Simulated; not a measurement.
Field gradients of Li₃AlH₆ from run to run

Cell of run 1: a COD entry, atoms as given.

Space group R-3:H (No. 148); a = 8.0712, c = 9.5130 Å, γ = 120.00°.

```csv
site,Wyckoff,site symmetry,x,y,z
Li,18f,1,0.9576,0.2260,0.2911
Al7,3b,-3.,0.0000,0.0000,0.5000
Al8,3a,-3.,0.0000,0.0000,0.0000
H9,18f,1,0.5000,0.1390,0.4340
H15,18f,1,0.1582,0.1820,0.3900
```

One atom of each set is listed; the run and its k-mesh use a cell of 20 atoms with edges of 5.64, 5.64, 5.64 Å.

Relaxed positions (PBE, cell held):

Li (0.9565, 0.2247, 0.2923)
Al7 (0.0000, 0.0000, 0.5000)
Al8 (0.0000, 0.0000, 0.0000)
H9 (0.4997, 0.1379, 0.4330)
H15 (0.1600, 0.1830, 0.3883)

All runs are DFT with the program (plane waves and PAW, scalar-relativistic unless spin–orbit coupling is named, Γ-centred meshes, Fermi–Dirac smearing where given) in this cell.

Run 1: PBE, atoms as given; 420 eV, 5×5×5 k-points, smearing 0.02 eV.
Run 2: PBE, atoms relaxed; 420 eV, 5×5×5 k-points, smearing 0.02 eV.
Run 3: r2SCAN, at the relaxed atoms; 500 eV, 5×5×5 k-points, smearing 0.02 eV.

**Question.** What does each run give, and what moves the gradients most?

**Answer.** 

| run | Al7 V_zz (η) | Al8 V_zz (η) | H9 V_zz (η) | H15 V_zz (η) |
| --- | --- | --- | --- | --- |
| 1 | -0.39 (0.00) | 0.58 (0.00) | 0.61 (0.11) | 0.64 (0.19) |
| 2 | -0.42 (0.00) | 0.64 (0.00) | 0.59 (0.11) | 0.59 (0.24) |
| 3 | -0.48 (0.00) | 0.70 (0.00) | 0.59 (0.12) | 0.59 (0.24) |

V_zz in 10²¹ V/m²; 4 of the 5 sets of like atoms are followed. Against run 1, the gradient tensors on these sites move by at most 0.06 in run 2 (Al8), 0.12 in run 3 (Al8). Taken one at a time, the functional (r2SCAN with its higher cutoff) moves the tensors on these sites by up to 0.06 (largest principal value of the change, on Al8), the positions of the atoms (as given or relaxed) by 0.06 (Al8).

With these PAW files V_zz is typically within 2 to 3 % of all-electron values, but misses above 10 % occur on Al.

Run times: 3 timed runs behind this (inputs of 20 atoms) took 14 to 33 s of wall time each, on one thread of Arm Neoverse V1. Launch command: `dft run input.yaml --threads 1 --pin off --max-ram 2560MiB --backend cpu --events-out ev --progress --plain --runs-dir out`. The hosts were shared with other jobs. The program was a development build.
